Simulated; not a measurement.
# From barrier to diffusion: W in Ta

Computed with DFT PBE, scalar-relativistic, plane waves, PAW. (420 eV cutoff, 4×4×4 k-mesh, shifted by half a step, Gaussian smearing of 0.10 eV, no spin polarisation)

Host crystal, relaxed:

```xyz
1
Lattice="-1.6595 1.6595 1.6595 1.6595 -1.6595 1.6595 1.6595 1.6595 -1.6595" Properties=species:S:1:pos:R:3 pbc="T T T"
Ta    0.0000    0.0000    0.0000
```

In a supercell of 16 host sites, W trades places with a neighbouring Ta vacancy, moving 3.08 Å. Climbing-image nudged elastic band at fixed cell; the order of the saddle wasn't checked, and the small cell leaves errors of about a tenth of an eV.

Spin-orbit coupling is left out, which matters for the bands and energies of heavy elements.

| image | path (Å) | E − E(0) (eV) |
| --- | --- | --- |
| 0 | 0.00 | 0.000 |
| 1 | 0.52 | 0.413 |
| 2 | 1.04 | 1.023 |
| 3 | 1.56 | 1.363 |
| 4 | 2.08 | 1.023 |
| 5 | 2.60 | 0.413 |
| 6 | 3.11 | 0.000 |

Problem. What are the barriers forward and back, and what attempt frequency does the shape suggest?

Solution. Forward 1.36 eV, back 1.36 eV, the ends being level. For a sinusoidal profile E_b sin²(πx/l), with the W atom alone moving, ν = (1/l)√(E_b/2m) = 1.9×10¹² s⁻¹, within an order of magnitude of the customary 10¹³ s⁻¹; a true prefactor needs the vibrations at the minimum and at the saddle.

Problem. With ν = 10¹³ s⁻¹, how often does the exchange happen at 300, 600 and 1000 K once atom and vacancy are neighbours, taking the host as solid throughout? Does that give the diffusivity?

Solution. k = ν exp(−E_b/k_BT):
```csv
T (K),k (1/s),wait (s)
300,1.2×10⁻¹⁰,8.0×10⁹
600,35,0.028
1000,1.3×10⁶,7.4×10⁻⁷
```

No. The atom can jump only when a vacancy is beside it, so where vacancies are thermal the activation energy of diffusion adds the vacancy's formation energy less any binding to W; where doping, quenching or off-stoichiometry fixes their number, it doesn't. And repeated exchanges only swap the two back and forth: W gets on when the vacancy moves round it by other jumps, which the correlation factor counts. An error of 0.1 eV in the barrier changes k by a factor of 48 at 300 K and 3.2 at 1000 K.

Cost: 1 run of about 62 core-minutes, on Arm Neoverse V1 (shared hosts).